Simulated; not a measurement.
Runs of the program on YN. Symmetry: Fm-3m, No. 225, cubic system. Conventional cell: a = 4.877 Å, b = 4.877 Å, c = 4.877 Å, α = 90.00°, β = 90.00°, γ = 90.00°. Y (site symmetry m-3m) is surrounded by 6 N at 2.44 Å. N (site symmetry m-3m) is surrounded by 6 Y at 2.44 Å.

| level | potentials or basis | k mesh | cutoff (eV) | smearing | basis error allowed | mesh quality | gap on the mesh (eV) | pressure (GPa) |
| --- | --- | --- | --- | --- | --- | --- | --- | --- |
| PBE | all-electron LAPW, scalar-relativistic | 9 × 9 × 9 | 246 | gaussian 0.02 eV | 0.001 eV/atom | not flagged | 0.24 | 3.0 |
| PBE | all-electron LAPW, scalar-relativistic | 5 × 5 × 5 | 216 | fermi-dirac 0.03 eV | 0.003 eV/atom | coarse | (b) | (a) |
| PBE | all-electron PAW datasets made for the crystal | 6 × 6 × 6 | 280 | fermi-dirac 0.05 eV | - | not flagged | (c) | 3.1 |
| LDA | all-electron LAPW, scalar-relativistic | 9 × 9 × 9 | 245 | gaussian 0.02 eV | 0.001 eV/atom | not flagged | 0.14 | -5.9 |
| HSE06 | all-electron PAW datasets made for the crystal | 6 × 6 × 6 | 310 | fermi-dirac 0.05 eV | - | not flagged | 1.07 | - |

Alike in all rows: task single point; no spin polarisation; cell as given.

**Question.** Estimate the missing entries.

**Answer.** (a) 3.3; (b) 0.34; (c) 0.17.

Caveats: some runs use coarse meshes; an odd mesh through Γ misses points on the zone boundary, where band edges often lie (some runs).

A k mesh can miss the band edges, and the runs leave out spin-orbit coupling on Y.

Not every run made on this cell is shown here.

Wall-clock times with 2 atoms in the input: PBE single point (3 runs), 0.8 to 4.6 s each; LDA single point, 4.8 s; HSE06 single point, 1.8 min. They ran on one thread of various AMD EPYC and Arm Neoverse processors. Launch command of the longest: `dft run input.yaml --threads 1 --pin off --max-ram 3072MiB --backend cpu --events-out ev --progress --plain --runs-dir out`. Each time covers all that its run computed. The hosts were shared, and the program was a development build.
